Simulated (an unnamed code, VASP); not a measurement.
Cu: VASP and the unnamed code over several settings

```
CELL_PARAMETERS angstrom
0.00000 1.83129 1.83129
1.83129 0.00000 1.83129
1.83129 1.83129 0.00000
ATOMIC_POSITIONS crystal
Cu 0.00000 0.00000 0.00000
```

Change from the starting cell: volume scaled by 1.04.

Single points on this cell with VASP 6.6.1 and the unnamed code. Each row is one pair of runs. Alike in all rows: spin: off; k mesh: 13 × 13 × 13; smearing: fermi-dirac, width 0.05 eV; VASP's potentials, cutoff: VASP PAW PBE potentials, release 64 (Cu), 520 eV.

| level | unnamed code's potentials, cutoff | gap on the k mesh at the Fermi level (eV), VASP | gap on the k mesh at the Fermi level (eV), the unnamed code | pressure (GPa), VASP | pressure (GPa), the unnamed code |
| --- | --- | --- | --- | --- | --- |
| PBE | unnamed-code PAW, 420 eV | none | none | -3.2 | -3.7 |
| PBE | SSSP precision PAW, 1225 eV | none | none | -3.2 | -3.6 |
| PBE | unnamed-code PAW polarizable, 420 eV | none | none | -3.2 | -3.7 |
| PBE | SPMS NC, 952 eV | none | none | -3.2 | -3.8 |
| PBE | PseudoDojo stringent (PBE files), 1415 eV | none | none | -3.2 | -3.9 |
| PBE | unnamed-code PAW earlier set, 700 eV | none | none | -3.2 | -3.7 |
| PBE | SSSP efficiency PAW, 1225 eV | none | none | -3.2 | -3.6 |
| PBE | JTH PAW, 1350 eV | none | none | -3.2 | -3.8 |

Pressure (GPa): the two programs differ by at most 0.76.

A gap of «none» marks a metal or a gap that the smearing closes.

Caveats: the pressure holds a Pulay correction of +0.6 GPa for the finite cutoff (unnamed code).

Wall times: PBE single point in the unnamed code (8 runs), 0.63 to 2.4 s each on 1 to 2 threads. They ran on various AMD EPYC, Arm Neoverse and Intel Xeon processors. The hosts were shared, so the times are rough. The unnamed code was a development build.
